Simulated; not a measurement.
## Si under changes of volume

One of the cells (20.126 Å³/atom); the others are scaled copies at fixed shape and fractional positions:

```xyz
4
Lattice="3.8313 0.0000 0.0000 -1.9157 3.3180 0.0000 0.0000 0.0000 6.3326" Properties=species:S:1:pos:R:3 pbc="T T T"
Si    1.9157    1.1060    5.9336
Si    0.0000    2.2120    2.7673
Si    1.9157    1.1060    3.5653
Si    0.0000    2.2120    0.3990
```

This isn't the form of Si at room conditions, which is diamond.

| Property | Result |
| --- | --- |
| Program | unnamed code |
| Functional | r2SCAN |
| Potentials or basis | built-in PAW |
| Cutoff | 500 eV (not typed: the program's choice for these potentials) |
| k mesh | 8 × 8 × 4 |
| Occupations | fermi-dirac, width 0.05 eV |
| Spin | no spin polarisation |

```csv
volume (Å³/atom),energy over the lowest point (meV/atom),pressure (GPa),gap on the mesh (eV),largest force (eV/Å)
18.918,?,?,?,?
19.321,11.49,4.5,0.51,0.014
19.723,3.02,2.2,0.56,0.005
20.126,0.00,0.2,0.60,0.004
20.528,1.90,-1.7,0.64,0.012
20.931,8.22,-3.3,0.68,0.019
21.333,18.53,-4.8,0.71,0.026
```

Question: What does the run at 18.918 Å³/atom give?

Answer: Energy over the lowest point 26.00 meV/atom; pressure 7.1 GPa; gap on the mesh 0.46 eV; largest force 0.023 eV/Å.

Worked out: A Birch-Murnaghan fit of order 3 (a polynomial in V^(-2/3)) to the other rows has its minimum at 20.16 Å³/atom with B0 = V·E''(V) = 97 GPa and B' = 4.2 at fixed shape and positions, which overstates the stiffness. It gives 26.05 meV/atom at 18.918 Å³/atom, against the run's 26.00, and -dE/dV = 7.1 GPa, against 7.1. A straight line through the other rows of the gap, of slope 2.02 eV per unit of ln V, extrapolates to 0.47 eV, against the run's 0.46.

Energies are extrapolated to zero smearing.

Caveats: the PAW data sets come from PBE, with cores solved anew for the run's functional, which leaves a small shift of forces and pressure.

A mesh can miss the band edges.

Timing: 7 timed runs behind this (r2SCAN single point; inputs of 4 atoms) took 4.7 to 5.6 s of wall time each (median 4.9 s), on one thread of Intel Xeon at 2.3 GHz. Launch command: `dft run input.yaml --threads 1 --pin off --max-ram 3584MiB --backend cpu --events-out ev --progress --plain --runs-dir out`. The hosts were shared with other jobs. The program was a development build.
